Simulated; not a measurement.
Debugging a calculation of TiAl3

The input below was meant for crystalline TiAl3, with r2SCAN, plane waves and PAW.

```yaml
crystal:
  lattice:
    - [2.839677, 0.0, 0.0]
    - [0.0, 4.681264, 0.0]
    - [0.0, 0.0, 4.900742]
  atoms:
    - { symbol: Ti, position: [0.0, 0.5, 0.165916] }
    - { symbol: Al, position: [0.5, 0.5, 0.667271] }
    - { symbol: Al, position: [0.5, 0.0, 0.330912] }
    - { symbol: Al, position: [0.0, 0.0, 0.8359] }
basis:
  ecutwfc: 500
kpoints:
  mp_grid: { grid: [14, 10, 10] }
hamiltonian:
  xc: r2scan
scf:
  occupations: { method: gaussian, width: 0.1 }
  max_iter: 1
output:
  forces: true
  stress: true
  eigenvalues: true
```

Command:

```bash
dft run input.yaml --threads 1 --pin off --max-ram 2560MiB --backend cpu --events-out ev --progress --plain --runs-dir out
```

From the log (HF is the Harris–Foulkes energy, dr2 the density residual in eV):

```text
Pseudopotential: Ti, paw, valence charge 12, recommended cutoff 500 eV (meta_gga)
Pseudopotential: Al, paw, valence charge 3, recommended cutoff 500 eV (meta_gga)
Crystal: 4 atoms, lattice volume = 65.147 Å³
Basis set: ecut = 500 eV, 1651 PW (Γ), exchange–correlation on 96×144×144 points (64 copies of the dense FFT grid, shifted against one another)
Bands: 15, of which v1, the nominal top of the filled ones, is band 11 counted from 1 (10 counted from 0)
Symmetry: 4 space group operations
Space group: Pmm2 (ITA 25), of the structure as read, at distance tolerance 4.0e-5 Å
k-points: 288 of 1400 (time reversal used)
PAW frozen core: Ti, regenerated for the run's functional (the file was generated under x = pbe(κ = 0.804, μ = 0.2195), c = pbe(β = 0.0667))
PAW frozen core: Al, regenerated for the run's functional (the file was generated under x = pbe(κ = 0.804, μ = 0.2195), c = pbe(β = 0.0667))
Initial density: superposition of atomic densities, corrected by the library's trained network
SCF iter   1: HF=-4126.608779 eV  Δρ=1.10e-2  dr2=1.14e-1  dr2_τ=2.39e-2
Error: did not converge after 1 iterations: dr2 = 1.14e-1 (threshold 1.00e-7), under the density mixer `msr1`, which `scf.mixing.algorithm: auto` chose by the deck's other keys (type `scf.mixing.algorithm: msr1` to keep it); raise `scf.max_iter`, which need not help a stalled SCF …
```

Question: What is the cause?
A. A total moment locked at a wrong value
B. A Hubbard U on a species that isn't in the cell
C. No empty bands beside a smearing
D. Too few SCF iterations allowed
E. Starting moments far too small

Answer: D. The limit came before the density residual met its threshold. The cure is a higher or no limit.

Fix:

```diff
 scf:
-  max_iter: 1
```

The mended run converges, with no gap, a pressure of -2.17 GPa.

Time of the mended run: 2 min on 1 thread of Intel(R) Xeon(R) Processor @ 2.50GHz (Skylake/Cascade Lake), on a shared host, peak memory 0.76 GiB.

This form isn't the usual stable structure of the compound.